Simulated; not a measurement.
# Equilibrium volume of NbIr by functional

Space group P4/mmm (No. 123). a = 2.848 Å, b = 2.848 Å, c = 3.863 Å, α = 90.00°, β = 90.00°, γ = 90.00°
| atom | site | symmetry | x | y | z |
| --- | --- | --- | --- | --- | --- |
| Nb | 1d | 4/mmm | 0.5000 | 0.5000 | 0.5000 |
| Ir | 1a | 4/mmm | 0.0000 | 0.0000 | 0.0000 |

The runs use the primitive cell with vectors (2.848, 0.000, 0.000), (0.000, 2.848, 0.000), (0.000, 0.000, 3.863) Å, to which the k mesh refers.

The cell comes from COD entry 2310164, which wasn't checked; take it as a given geometry.

No spin–orbit coupling, which matters for the heavy atoms here.

All-electron LAPW, scalar-relativistic.

The runs use a Γ-centred 14×14×11 k mesh, Fermi–Dirac smearing of 0.08 eV, basis error target 0.25 meV/atom, no spin polarisation.

With PBE, a Birch–Murnaghan fit over five volumes gives V0 = 16.06 Å³/atom, B0 = 258.3 GPa and B0′ = 4.43. At the listed cell (15.67 Å³/atom) the functionals give these pressures:

| functional | P (GPa) |
| --- | --- |
| PBE | 6.77 |
| LDA | -6.69 |
| PBEsol | -1.85 |

Task: Taking the stiffness at this cell, B = B0 + B0′P = 288.2 GPa, to hold for all functionals, estimate each one's zero-pressure volume for this shape.

Result: Murnaghan's form from the cell, V0 = V (1 − B0′P/B)^(−1/B0′), gives LDA 15.32, PBEsol 15.57 Å³/atom, against 16.06 for PBE; in length, LDA -1.6 %, PBEsol -1.0 % from PBE. Each functional's own stiffness differs, by 20 to 30 % at times, and the shifts of volume are uncertain by as much.

Time and hardware: 7 timed runs behind this (inputs of 2 atoms) needed 77 s to 2.4 min of wall time each (median 80 s), on one thread of Arm Neoverse V1 or Intel Xeon Platinum 8488C (Sapphire Rapids). Launch command: `dft run input.yaml --threads 1 --pin off --max-ram 2048MiB --backend cpu --events-out ev --progress --plain --runs-dir out`. The hosts were shared, so the times are rough. The program was a development build.
